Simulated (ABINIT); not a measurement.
Crystal: SnSeS.

```
Sn Se S
1.0
     3.76020    0.00000    0.00000
    -1.88010    3.25643    0.00000
     0.00000    0.00000    6.36403
Sn Se S
1 1 1
Cartesian
  0.0000 2.1710 0.0487
  0.0000 0.0000 4.8221
  1.8801 1.0855 1.4933
```

The cell comes from a database or a generator and needn't be the stable form of this composition.

Base run:

```yaml
Program: ABINIT 10.8.3 (patched build)
Functional: PBEsol
Potentials_or_basis: JTH PAW PBE v2.0
Cutoff: 599 eV
k_mesh: 8 × 8 × 4
Occupations: fermi-dirac, width 0.05 eV
Spin: no spin polarisation
```

Its results: band gap on the k mesh 0.92 eV, indirect (least direct gap 1.31 eV); pressure -0.7 GPa; largest force 0.054 eV/Å.

Q: The run is repeated on the same cell with these changes: functional from PBEsol to LDA; potentials or basis from JTH PAW PBE v2.0 to JTH PAW LDA v2.0. What comes out?

A: Band gap on the k mesh 0.84 eV, indirect (least direct gap 1.17 eV); pressure -2.3 GPa; largest force 0.077 eV/Å.

Caveats: spin-orbit coupling is left out, which moves the levels of the heavy elements; the PAW data sets were made with another functional, which shifts forces and pressure a little (some runs); this functional lacks dispersion, which binds the layers, so the pressure and a relaxed spacing across them are unreliable (some runs).

Wall time of the runs with 3 atoms in the input: LDA band structure, 99 s; PBEsol band structure, 1.8 min. They ran on one thread of AMD EPYC 7R13 (Zen 3). Launch command: `abinit run.abi > log 2>&1`. This isn't a like-for-like benchmark. The hosts were shared, so the times are rough.
